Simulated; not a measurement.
# SrN2 (I4/mmm): notebook, part 2 of 2

Earlier steps stand in the parts before.

## Step 5: Single point, HSE06 form with a typed share of exact exchange

The input, input:

```
crystal:
  lattice:
    - [-1.9055202593, 1.9055202593, 3.1450337593]
    - [1.9055202593, -1.9055202593, 3.1450337593]
    - [1.9055202593, 1.9055202593, -3.1450337593]
  atoms:
    - { symbol: Sr, position: [0.0, 0.0, 0.0] }
    - { symbol: "N", position: [0.40070786, 0.40070786, 0.0] }
    - { symbol: "N", position: [0.59929214, 0.59929214, 0.0] }
hamiltonian:
  xc: { exchange: pbe, correlation: pbe, exx: { coeff: 0.4, omega: 0.2 } }
  pseudopotentials: { kind: paw }
kpoints:
  mp_grid: { grid: [5, 5, 5] }
scf:
  occupations: { method: fermi_dirac, width: 0.05 }
output:
  forces: true
  stress: true
  eigenvalues: true
```

It took 15 s on 1 × NVIDIA H100 80GB HBM3 with 2 threads of AMD EPYC 7R13 (Zen 3), shared host; peak memory 1.7 GiB.

It converged, with:

| Item | Value |
| --- | --- |
| Free energy | -4316.4708 eV |
| Pressure | -4.1 GPa |
| Largest force | 1.993 eV/Å |
| Band gap on the k mesh | none (metal or under the smearing width) |

Forces in eV/Å, atoms in the order of the input:
```
Sr   0.000  0.000  0.000
N    0.000  0.000  1.993
N    0.000  0.000 -1.993
```

Stress tensor (GPa, compression positive):
```
 -0.43   0.00   0.00
  0.00  -0.43   0.00
  0.00   0.00 -11.44
```

Levels at points of the mesh, in eV from the Fermi level:
```tsv
k point	band 6	band 7	band 8	band 9	band 10	band 11	band 12	band 13	band 14
(0.00, 0.00, 0.00)	-13.00	-9.81	-7.96	-7.96	-1.32	-1.32	3.15	3.28	6.00
```

Caveat: the k mesh is coarse (spacing up to 0.47 Å⁻¹), so the values aren't converged, least of all with exact exchange; the PAW data sets come from PBE, with cores solved anew for the run's functional, which leaves a small shift of forces and pressure; forces of over 1 eV/Å show positions far from the minimum, so gaps and moduli don't describe the material at rest; the thresholds are loose for stress.

## Step 6: Single point, HSE06 form with a typed share of exact exchange

input: that of step 5 with these lines changed.

```diff
@@ -10,3 +10,3 @@
 hamiltonian:
-  xc: { exchange: pbe, correlation: pbe, exx: { coeff: 0.4, omega: 0.2 } }
+  xc: { exchange: pbe, correlation: pbe, exx: { coeff: 0.5, omega: 0.2 } }
   pseudopotentials: { kind: paw }
```

Potentials or basis: built-in PAW.

Standard output:

```text
Warning: output.stress: scf.convergence.dr2_threshold = 1e-7 eV (the SCF's general default) is looser than the 3e-10 eV advised for a printed stress (1e-10 eV for each atom of the cell: 3). What an SCF threshold leaves in a stress goes as its square root, and in the free energy as the threshold itself, and one threshold admits the most on a small cell: of the crystals measured, under no hybrid functional and no lock of the moments, on runs that ended without the residual-converged pass, on stresses that held no estimate of that error, the worst erred by over 100 MPa in a component at 1e-7 eV an atom and by under 5 at 1e-10. Set scf.convergence.dr2_threshold to 3e-10 eV or tighter. The threshold is an SCF's pass mark: one that does not reach it within its budget of iterations ends unconverged, or closes short of it on a stop that the run arms, and scf.convergence.dr2_threshold's page says what that costs each kind of run
Warning: output.stress: scf.exx.energy_threshold = 1e-6 eV is looser than the 3e-8 eV advised for a stress under a hybrid functional (1e-8 eV for each atom of the cell: 3). Every SCF of the exchange loop can meet its threshold on dr2 while the loop round them stops early: no threshold on dr2 bounds what that leaves in the stress. Set scf.exx.energy_threshold to 3e-8 eV or tighter. The threshold is the loop's pass mark: a loop that does not reach it within its budget of cycles ends unconverged, and scf.exx.energy_threshold's page has the law
GPUs: using 1 of 1 available (devices: 1).
Engine: dft, x86_64-unknown-linux-gnu
Pseudopotentials: kind: paw
Pseudopotential: Sr, paw, valence charge 10, recommended cutoff 420 eV (normal), Sr.paw
Pseudopotential: N, paw, valence charge 5, recommended cutoff 420 eV (normal), N.paw
Functional definition: unnamed
  parameter a_1 = 0.5
  parameter omega_1 = 0.2/angstrom
  exchange = pbe_x + (-a_1)*pbe_x_sr(omega_1) + a_1*exact_x_sr(omega_1)
  correlation = pbe_c
device memory: the entry about to start is reckoned to put 0.5 GiB on a device that reports 41.7 GiB free (of which the cap on the GPU budget leaves the run 18.0 GiB)
GPU FFT provider: cuFFT
GPU libraries: cuBLAS 13.8.2, cuFFT 12.4.0, cuSOLVER 12.3.4
Crystal: 3 atoms, lattice volume = 45.679 Å³
[... 94 lines left out ...]
  E_nonlocal   = 289.893898
  E_hartree    = 264.204210
  E_xc         = -175.765214
  E_vxc        = -185.975115  (∫ρ·V_xc dr)
  E_exx        = -99.166985  (= α·E_x^exact, valence–valence)
  E_paw        = -2969.403621  (= ΣΔE_a)
  E_vpaw       = -71.454616  (= ΣTr[D̂ρ^β])
  E_aug_tail   = 0.000189  (compensation charges beyond the density's cutoff)
  E_ewald      = -1108.676732
  E_core_change = -0.836750  (= ΣΔE_core)
  E_smearing   = -0.007047  (= −TS)
  E_closure    = 0.000001  (closes the sum)
  Σ components = -4317.215121   (vs F -4317.215121, Δ=0.00e0)
--- Forces (eV/Å), atoms counted from 1 ---
  atom   1  Sr     0.00000000    -0.00000000    -0.00000000
  atom   2  N     -0.00000000     0.00000000     2.51731264
  atom   3  N      0.00000000     0.00000000    -2.51731264
  max |Σ_I F_I| component: 5.42e-20 eV/Å
--- Stress (GPa, compression-positive) ---
       -0.928931       0.000000       0.000000
        0.000000      -0.928931      -0.000000
        0.000000      -0.000000     -14.359624
  P = ⅓ Tr σ = -5.4058 GPa (-54.058 kbar)
--- Band table (eV; the first three rows and the last of 18) ---
  k-point 0: bands = ["-31.4947", "-17.6174", "-10.9643", "-10.9643", "-10.8732", "-4.2070", "-0.8640", "1.1249", "1.1249", "8.1364", "8.1364", "12.9264", "13.0215", "15.8383"]
  k-point 1: bands = ["-31.4596", "-17.6921", "-11.0877", "-10.9796", "-10.8746", "-4.2673", "-0.7199", "0.4210", "1.0515", "7.2075", "9.5997", "14.3489", "14.5262", "17.2176"]
  k-point 2: bands = ["-31.4060", "-17.6134", "-11.4197", "-11.2884", "-11.1619", "-4.2240", "0.0129", "0.3935", "1.0353", "6.0633", "11.0742", "15.9208", "17.2959", "17.5073"]
  k-point 17: bands = ["-31.4273", "-17.6224", "-11.7151", "-11.0694", "-11.0692", "-4.3455", "0.3875", "0.6102", "0.7815", "10.8318", "11.3939", "12.0100", "15.6424", "16.1661"]
```

Wall time 23 s (1 × NVIDIA H100 80GB HBM3 with 2 threads of AMD EPYC 7R13 (Zen 3), shared host); peak memory 1.7 GiB.

What came out:

| Item | Value |
| --- | --- |
| Free energy | -4317.2151 eV |
| Pressure | -5.4 GPa |
| Largest force | 2.517 eV/Å |
| Band gap on the k mesh | none (metal or under the smearing width) |

Forces on the atoms (eV/Å):
```
Sr   0.000  0.000  0.000
N    0.000  0.000  2.517
N    0.000  0.000 -2.517
```

Caveat: the k mesh is coarse (spacing up to 0.47 Å⁻¹), so the values aren't converged, least of all with exact exchange; the PAW data sets come from PBE, with cores solved anew for the run's functional, which leaves a small shift of forces and pressure; forces of over 1 eV/Å show positions far from the minimum, so gaps and moduli don't describe the material at rest; the thresholds are loose for stress.

## Step 7: Summary

| share of exact exchange | gap on the mesh (eV) | pressure (GPa) | largest force (eV/Å) |
| --- | --- | --- | --- |
| 0.2 | none | -1.5 | 0.94 |
| 0.25 | none | -2.1 | 1.20 |
| 0.3 | none | -2.8 | 1.47 |
| 0.4 | none | -4.1 | 1.99 |
| 0.5 | none | -5.4 | 2.52 |

Alike in all rows: task single point; level HSE06 form with a typed share of exact exchange; potentials or basis built-in PAW; no spin polarisation; cell as given; k mesh 5 × 5 × 5; cutoff (eV) 420; smearing fermi-dirac 0.05 eV; the mesh is coarse, so values aren't converged.

Caveats: all runs use coarse meshes; the PAW data sets come from PBE, with cores solved anew for the run's functional, which leaves a small shift of forces and pressure; the thresholds are loose for stress; forces of over 1 eV/Å show positions far from the minimum, so gaps and moduli don't describe the material at rest (some runs).

Absolute energies hang on the potentials; compare differences alone.
